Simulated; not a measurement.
# Al2O3: 27Al nuclear quadrupole resonance

Cell: a Materials Project structure (computed, not necessarily an observed phase), taken as it stands.

```cif
data_Al2O3
_symmetry_space_group_name_H-M 'P2_1/c'
_symmetry_Int_Tables_number 14
_cell_length_a 3.1570
_cell_length_b 12.0167
_cell_length_c 5.2025
_cell_angle_alpha 90.000
_cell_angle_beta 105.554
_cell_angle_gamma 90.000
loop_
_atom_site_label
_atom_site_type_symbol
_atom_site_symmetry_multiplicity
_atom_site_Wyckoff_symbol
_atom_site_fract_x
_atom_site_fract_y
_atom_site_fract_z
Al1 Al 4 e 0.5802 0.8342 0.1581
Al2 Al 4 e 0.8189 0.5668 0.1781
O9 O 4 e 0.0183 0.8738 0.0061
O10 O 4 e 0.5964 0.6944 0.0057
O11 O 4 e 0.6731 0.9921 0.3099
```

One atom of each set is listed.

Method: Kohn–Sham DFT, r2SCAN, plane waves and PAW (field gradients read without the response of the frozen cores, which leaves them typically 4 to 6 % off), scalar-relativistic, 500 eV cutoff, Γ-centred 8×2×5 k-points, Fermi–Dirac smearing 0.02 eV.

27Al: I = 5/2, Q = 146.6 mb (year-2017 value). Static lattice, zero field.

**Question.** Predict the zero-field 27Al lines of each site.

**Answer.** For I = 5/2 and η = 0 the lines are 3|C_Q|/20 and twice that; η pulls their ratio below 2.

```tsv
site	atoms	V_zz (10²¹ V/m²)	C_Q (MHz)	η	line frequencies (MHz)
Al1	4	-1.78	-6.30	0.27	1.02, 1.86
Al2	4	1.60	5.67	0.53	1.08, 1.62
```

Run time: the run behind this (20 atoms in its input) took 43 s (wall time) on one thread of AMD EPYC 9R14 (Zen 4), with a peak memory of 1 GiB. Command: `dft run input.yaml --threads 1 --pin off --max-ram 3072MiB --backend cpu --events-out ev --progress --plain --runs-dir out`. The host was shared with other jobs. The program was a development build.
